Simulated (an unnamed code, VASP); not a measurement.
Given: the input of a run of VASP 6.6.1 on HfO2.

Contents of INCAR:

```
SYSTEM = HfO2
PREC = Accurate ; ENCUT = 520
EDIFF = 1E-6 ; ISMEAR = -1
SIGMA = 0.05 ; LREAL = .FALSE.
LASPH = .TRUE. ; NELM = 100
ALGO = Normal ; ISIF = 2
LWAVE = .FALSE. ; LCHARG = .FALSE.
GGA = B5 ; ALDAX = 1.0
AGGAX = 1.0 ; AGGAC = 1.0
ALDAC = 0.0 ; NBANDS = 56
```

KPOINTS

```
Automatic mesh
0
G
  5 5 5
  0 0 0
```

The input POSCAR:

```
HfO2
1.0
    5.0488293586      0.0000000000      0.0000000000
    0.0000000000      5.1156143815      0.0000000000
   -0.8470580823      0.0000000000      5.1434008384
Hf O
4 8
Direct
    0.2755000000      0.4603000000      0.7080000000
    0.7245000000      0.9603000000      0.7920000000
    0.7245000000      0.5397000000      0.2920000000
    0.2755000000      0.0397000000      0.2080000000
    0.0742000000      0.1684000000      0.8467000000
    0.9258000000      0.6684000000      0.6533000000
    0.9258000000      0.8316000000      0.1533000000
    0.0742000000      0.3316000000      0.3467000000
    0.4487000000      0.7419000000      0.9801000000
    0.5513000000      0.2419000000      0.5199000000
    0.5513000000      0.2581000000      0.0199000000
    0.4487000000      0.7581000000      0.4801000000
```

Potentials or basis: VASP PAW PBE potentials, release 64 (Hf_pv, O).

The run is started by

```console
$ cat potpaw_PBE.64/Hf_pv/POTCAR potpaw_PBE.64/O/POTCAR > POTCAR
$ mpirun -np 1 vasp_std > vasp.out
```

Translate it to the unnamed code. Potentials there: unnamed-code PAW.

As run (the cutoff follows the program's own potentials):

input.yaml

```yaml
crystal:
  lattice:
    - [5.0488293586, 0.0, 0.0]
    - [0.0, 5.1156143815, 0.0]
    - [-0.8470580823, 0.0, 5.1434008384]
  atoms:
    - { symbol: Hf, position: [0.2755, 0.4603, 0.708] }
    - { symbol: Hf, position: [0.7245, 0.9603, 0.792] }
    - { symbol: Hf, position: [0.7245, 0.5397, 0.292] }
    - { symbol: Hf, position: [0.2755, 0.0397, 0.208] }
    - { symbol: O, position: [0.0742, 0.1684, 0.8467] }
    - { symbol: O, position: [0.9258, 0.6684, 0.6533] }
    - { symbol: O, position: [0.9258, 0.8316, 0.1533] }
    - { symbol: O, position: [0.0742, 0.3316, 0.3467] }
    - { symbol: O, position: [0.4487, 0.7419, 0.9801] }
    - { symbol: O, position: [0.5513, 0.2419, 0.5199] }
    - { symbol: O, position: [0.5513, 0.2581, 0.0199] }
    - { symbol: O, position: [0.4487, 0.7581, 0.4801] }
hamiltonian:
  xc: blyp
  pseudopotentials: { kind: paw }
kpoints:
  mp_grid: { grid: [5, 5, 5] }
scf:
  occupations: { method: fermi_dirac, width: 0.05 }
output:
  forces: true
  stress: true
  eigenvalues: true
```

Potentials or basis: unnamed-code PAW.

Run with:

```bash
$ dft run input.yaml --threads 2 --pin off --max-ram 5120MiB --backend cpu --events-out ev --progress --plain --runs-dir out
```

Both were run:

|  | VASP | unnamed code | unnamed code less VASP |
| --- | --- | --- | --- |
| gap on the k mesh at the Fermi level (eV) | 4.36 | 4.39 | +0.031 |
| least direct gap on the mesh (eV) | 4.41 | 4.44 | +0.030 |
| pressure (GPa) | 21.4 | 24.0 | +2.62 |
| largest component of the traceless stress (GPa) | 1.38 | 1.53 | +0.147 |
| rms of the force components (eV/Å) | 0.292 | 0.312 | +0.0204 |

Atom by atom the forces differ by 0.027 eV/Å (rms over components). The two sets of potentials don't hold the same shells in valence.

Caveats: spin-orbit coupling is left out, which moves the levels of the heavy elements; so large a pressure means that the cell lies far from this level's equilibrium, or that cutoff or potentials fall short (VASP); the potentials were made for another functional, which shifts forces and pressure (VASP); an odd mesh through Γ misses points on the zone boundary, where band edges often lie (VASP); odd divisions of the mesh miss points on the zone boundary, where band edges often lie, so the gap on the mesh can be too wide (unnamed code); the pressure holds a Pulay correction of +1.0 GPa for the finite cutoff (unnamed code); the PAW data sets come from PBE, with cores solved anew for the run's functional, which leaves a small shift of forces and pressure (unnamed code). Expect the measured gap to be larger: semilocal functionals such as BLYP lack the derivative discontinuity.

How long it took:

|  | VASP | unnamed code |
| --- | --- | --- |
| wall time | not given | 13 s |
| run on | 1 core | 2 threads |
| processor | AMD EPYC 9R45 (Zen 5) | Arm Neoverse V2 |
| launch command | `mpirun -np 1 vasp_std > vasp.out` | `dft run input.yaml --threads 2 --pin off --max-ram 5120MiB --backend cpu --events-out ev --progress --plain --runs-dir out` |

Each time is that of a single run on a shared host, so it is rough. A run may also have computed things that aren't shown. The unnamed code was a development build.
